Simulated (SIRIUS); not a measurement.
TiRu in SIRIUS: convergence with k mesh

Input of the first run (k mesh 2 × 2 × 2); the others differ in this setting and in those tied to it:

Contents of sirius.json:

```json
{
  "control": {
    "processing_unit": "cpu",
    "verbosity": 2,
    "num_bands_to_print": 22,
    "print_forces": true,
    "print_stress": true
  },
  "parameters": {
    "electronic_structure_method": "pseudopotential",
    "xc_functionals": ["XC_GGA_X_PBE_SOL", "XC_GGA_C_PBE_SOL"],
    "gk_cutoff": 9.2,
    "pw_cutoff": 18.4,
    "ngridk": [2, 2, 2],
    "shiftk": [0, 0, 0],
    "smearing": "methfessel_paxton",
    "smearing_width": 0.0018374661,
    "num_bands": 22,
    "num_mag_dims": 0,
    "num_dft_iter": 100,
    "energy_tol": 1e-08,
    "density_tol": 1e-06
  },
  "iterative_solver": {
    "type": "davidson",
    "min_tolerance": 1e-10
  },
  "mixer": {
    "type": "anderson",
    "beta": 0.7,
    "max_history": 8
  },
  "settings": {
    "tol_ne": 1e-10
  },
  "unit_cell": {
    "lattice_vectors": [
      [5.795790024227, 0.0, 0.0],
      [0.0, 5.795790024227, 0.0],
      [0.0, 0.0, 5.795790024227]
    ],
    "atom_coordinate_units": "lattice",
    "atom_types": ["Ru", "Ti"],
    "atom_files": {
      "Ti": "Ti.json",
      "Ru": "Ru.json"
    },
    "atoms": {
      "Ru": [
        [0.0, 0.0, 0.0]
      ],
      "Ti": [
        [0.5, 0.5, 0.5]
      ]
    }
  }
}
```

Potentials or basis: PseudoDojo 0.4.1 PBEsol standard (scalar relativistic).

Run with:

```bash
$ upf_to_json Ti.upf
$ upf_to_json Ru.upf
$ OMP_NUM_THREADS=1 sirius.scf --input=sirius.json --output=out.json --task=0
```

Hardware: 1 thread of Arm Neoverse V1, on a shared host.

```
      k mesh  pressure (GPa)  SCF cycles  CPU time (s)  peak memory (GiB)
   2 × 2 × 2            0.30          29            14                0.2
   4 × 4 × 4           -4.03          22            20               0.23
   5 × 5 × 5           -4.44          19            19               0.24
   6 × 6 × 6           -4.54          19            34               0.28
   8 × 8 × 8           -4.33          20            58               0.35
   9 × 9 × 9           -4.27          19            56               0.36
11 × 11 × 11           -4.35          18            84               0.46
14 × 14 × 14           -4.46          20           180               0.74
```

Not settled before the last step: the pressure (to 0.1 GPa). Meshes of other sizes hit other points, so gaps and Fermi surfaces needn't settle smoothly. The tightest run that finished is the yardstick and may itself not be fully converged.
